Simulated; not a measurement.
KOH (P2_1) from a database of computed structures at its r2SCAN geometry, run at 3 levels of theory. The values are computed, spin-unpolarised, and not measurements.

The DDH-PBE0 input:
```yaml
crystal:
  lattice:
    - [3.9215318513, 0.0, -0.0227182181]
    - [0.0, 3.9644643387, 0.0]
    - [-1.9186094096, 0.0, 5.2493422998]
  atoms:
    - { symbol: K, position: [0.1401543343, 0.2388498476, 0.279326346] }
    - { symbol: K, position: [0.8598456657, 0.7388498476, 0.720673654] }
    - { symbol: H, position: [0.4653679845, 0.1024064213, 0.931488591] }
    - { symbol: H, position: [0.5346320155, 0.6024064213, 0.068511409] }
    - { symbol: O, position: [0.3927198045, 0.259321731, 0.7887682442] }
    - { symbol: O, position: [0.6072801955, 0.759321731, 0.2112317558] }
  host: atoms
kpoints:
  mp_grid: { grid: [4, 4, 4] }
  band_path:
    path:
      - [0.0, 0.0, 0.0]
      - [0.0, 0.5, 0.0]
      - [0.0, 0.5, 0.5]
      - [0.0, 0.0, 0.5]
      - [-0.5, 0.0, 0.5]
      - [-0.5, 0.5, 0.5]
      - [-0.5, 0.5, 0.0]
      - [-0.5, 0.0, 0.0]
      - [0.0, 0.0, 0.494792]
    npoints: 1
hamiltonian:
  xc:
    exchange: pbe
    correlation: pbe
    exx: { coeff: inverse_dielectric }
scf:
  occupations: { method: fixed }
  n_extra_bands: 5
output:
  forces: true
  stress: true
  eigenvalues: true
  write_density: true
  write_potential: true
  elf: true
  volumetric_format: npy
```

Main results, then, where recorded, the levels near the gap in eV from the Fermi energy (columns number the bands from 0), one row a point of the path (Γ, Z, D, B, A, E, C₂, Y₂, B–Γ (0.01)):
```
Crystal: 6 atoms, lattice volume = 81.438 Å³
Symmetry: 2 space group operations
Space group: P21 (ITA 4)
```
```
ε∞ on k-mesh 4×4×2 of a primitive cell: xx 2.4540, yy 2.5004, zz 2.4680; 3/Tr ε∞, of that cell with its empty space = 0.40418242179742436
Basis set: ecut = 420 eV, 1615 PW (Γ)
k-points: 30 of 64 (time reversal used)
SCF 1 stopped early in 2 iterations: F = -4245.158475 eV  dr2 = 7.93e-5
SCF 2 stopped early in 6 iterations: F = -4248.518116 eV  dr2 = 1.80e-5
hybrid outer 1: dexx = +4.689e-2 eV, tail = 1.51e-4 eV
SCF 3 converged in 6 iterations: F = -4248.518655 eV  dr2 = 7.30e-9
hybrid outer 2: dexx = +1.286e-5 eV, tail = 1.85e-7 eV, Δε = 4.72e-3 eV, ΔF = 8.45e-3 eV/Å
SCF 4 converged in 2 iterations: F = -4248.518660 eV  dr2 = 3.89e-9
hybrid outer 3: dexx = +6.379e-9 eV, tail = 8.65e-9 eV, Δε = 2.50e-4 eV, ΔF = 3.38e-4 eV/Å
Free energy (F): -4248.518660 eV
Fermi energy:    0.726924 eV
--- Forces (eV/Å), atoms counted from 1 ---
  atom   1  K       0.00137    -0.01608      0.03259
  atom   2  K     -0.00137    -0.01608    -0.03259
  atom   3  H     -0.00427      0.34357    -0.40893
  atom   4  H       0.00427      0.34357      0.40893
  atom   5  O       0.00649    -0.32761      0.40647
  atom   6  O     -0.00649    -0.32761    -0.40647
--- Stress (GPa, compression-positive) ---
        0.167514       0.000000      -0.013418
        0.000000      -0.834959       0.000000
       -0.013417       0.000000      -0.970098
  P = ⅓ Tr σ = -0.5458 GPa (-5.458 kbar)
```
```tsv
band_12	band_13	band_14	band_15	band_16	band_17	band_18
-0.496	-0.385	-0.231	-0.022	7.884	10.220	11.733
-0.644	-0.644	-0.553	-0.553	10.961	10.961	11.361
-0.630	-0.630	-0.503	-0.503	11.203	11.203	11.852
-0.613	-0.428	-0.282	0.000	9.982	10.023	10.243
-1.359	-0.773	-0.500	-0.471	11.151	11.238	11.916
-0.587	-0.587	-0.383	-0.383	10.746	10.746	12.167
-0.584	-0.584	-0.381	-0.381	10.727	10.727	12.180
-1.354	-0.776	-0.498	-0.469	11.158	11.239	11.921
-0.613	-0.428	-0.282	0.000	9.973	10.029	10.246
```

DDH-PBE0 gives an indirect gap of 7.88 eV, from B to Γ; the least direct gap is 7.91 eV at Γ.

Question: In the first input these blocks are replaced (the band path and keys that only write files left aside):
```yaml
hamiltonian:
  xc: pbe0
```
(crystal.host left out)
What comes out?

Answer:
```
Basis set: ecut = 420 eV, 1615 PW (Γ)
k-points: 30 of 64 (time reversal used)
SCF 1 stopped early in 2 iterations: F = -4245.158915 eV  dr2 = 8.06e-5
SCF 2 stopped early in 6 iterations: F = -4247.187632 eV  dr2 = 1.32e-6
hybrid outer 1: dexx = +1.221e-2 eV, tail = 2.09e-5 eV
SCF 3 converged in 6 iterations: F = -4247.187747 eV  dr2 = 2.04e-9
hybrid outer 2: dexx = +6.084e-7 eV, tail = 1.35e-8 eV, Δε = 2.09e-3 eV, ΔF = 2.34e-3 eV/Å
Free energy (F): -4247.187748 eV
Fermi energy:    1.777005 eV
--- Forces (eV/Å), atoms counted from 1 ---
  atom   1  K       0.00137    -0.01496      0.03463
  atom   2  K     -0.00137    -0.01496    -0.03463
  atom   3  H     -0.00021      0.11291    -0.13486
  atom   4  H       0.00021      0.11291      0.13486
  atom   5  O       0.00267    -0.09795      0.14154
  atom   6  O     -0.00267    -0.09795    -0.14154
--- Stress (GPa, compression-positive) ---
        0.814028       0.000000      -0.003478
        0.000000       0.323493       0.000000
       -0.003477       0.000000       0.383965
  P = ⅓ Tr σ = 0.5072 GPa (5.072 kbar)
```
```tsv
band_12	band_13	band_14	band_15	band_16	band_17	band_18
-0.485	-0.393	-0.243	-0.023	6.357	8.641	10.098
-0.657	-0.657	-0.543	-0.543	9.379	9.379	9.715
-0.643	-0.643	-0.492	-0.492	9.605	9.605	10.233
-0.623	-0.417	-0.296	0.000	8.421	8.478	8.622
-1.341	-0.764	-0.506	-0.479	9.555	9.649	10.200
-0.578	-0.578	-0.396	-0.396	9.142	9.142	10.483
-0.575	-0.575	-0.394	-0.394	9.123	9.123	10.495
-1.336	-0.767	-0.503	-0.477	9.562	9.650	10.204
-0.623	-0.418	-0.296	0.000	8.413	8.482	8.626
```
The PBE0 gap is indirect, 6.36 eV (B to Γ), below the direct gap of 6.38 eV at Γ. With the atoms held, the mean pressure is +0.5 GPa (compression positive). (The program warns that its thresholds are loose for a hybrid's stress.)

Question: In the first input these blocks are replaced (the band path and keys that only write files left aside):
```yaml
hamiltonian:
  xc: r2scan0
```
(crystal.host left out)
What comes out?

Answer:
```
Basis set: ecut = 500 eV, 2067 PW (Γ)
k-points: 30 of 64 (time reversal used)
SCF 1 stopped early in 3 iterations: F = -4257.458270 eV  dr2 = 8.13e-4
SCF 2 stopped early in 5 iterations: F = -4256.404794 eV  dr2 = 2.12e-6
hybrid outer 1: dexx = +5.535e-3 eV, tail = 1.26e-5 eV
SCF 3 converged in 4 iterations: F = -4256.404820 eV  dr2 = 7.20e-10
hybrid outer 2: dexx = +2.282e-7 eV, tail = 4.86e-9 eV, Δε = 1.20e-3 eV, ΔF = 1.94e-3 eV/Å
Free energy (F): -4256.404820 eV
Fermi energy:    1.473121 eV
--- Forces (eV/Å), atoms counted from 1 ---
  atom   1  K       0.00127    -0.00526      0.01139
  atom   2  K     -0.00127    -0.00526    -0.01139
  atom   3  H     -0.00325      0.29199    -0.34313
  atom   4  H       0.00325      0.29199      0.34313
  atom   5  O       0.00565    -0.28660      0.33609
  atom   6  O     -0.00565    -0.28660    -0.33609
--- Stress (GPa, compression-positive) ---
       -0.405741       0.000000      -0.010493
        0.000000      -1.095528       0.000000
       -0.010493       0.000000      -1.320838
  P = ⅓ Tr σ = -0.9407 GPa (-9.407 kbar)
```
```tsv
band_12	band_13	band_14	band_15	band_16	band_17	band_18
-0.484	-0.381	-0.232	-0.021	6.718	8.938	10.479
-0.638	-0.638	-0.539	-0.539	9.716	9.716	10.108
-0.624	-0.624	-0.489	-0.489	9.915	9.915	10.646
-0.606	-0.415	-0.282	0.000	8.766	8.805	9.029
-1.327	-0.759	-0.492	-0.466	9.885	9.980	10.652
-0.572	-0.572	-0.380	-0.380	9.454	9.454	10.954
-0.570	-0.570	-0.378	-0.378	9.435	9.435	10.968
-1.322	-0.762	-0.490	-0.464	9.894	9.982	10.656
-0.606	-0.416	-0.282	0.000	8.762	8.805	9.033
```
With r2SCAN0 the valence top lies at B and the conduction bottom at Γ, 6.72 eV higher; the smallest vertical gap, at Γ, is 6.74 eV. The mean pressure at these positions is -0.9 GPa, compression counted positive. (The program warns that its thresholds are loose for a hybrid's stress.)

Totals of different functionals can't be compared.

The meshes of the hybrids are coarse, so their gaps aren't converged to the digits shown.

Timing: 7 timed runs behind this (inputs of 6 atoms) took 14 s to 2.3 min of wall time each (median 1.7 min), on 4 threads of Arm Neoverse N1. Among them: PBE band structure, 14 s; PBE0 single point, 90 s; PBE relaxation, 1.7 min; r2SCAN relaxation, 2 min; r2SCAN0 single point, 2.3 min. Launch command: `dft run input.yaml --threads 4 --pin off --max-ram 5529MiB --backend cpu --events-out ev --progress --plain --runs-dir out`. This isn't a like-for-like benchmark. The machines were shared with other jobs. The program was a development build.
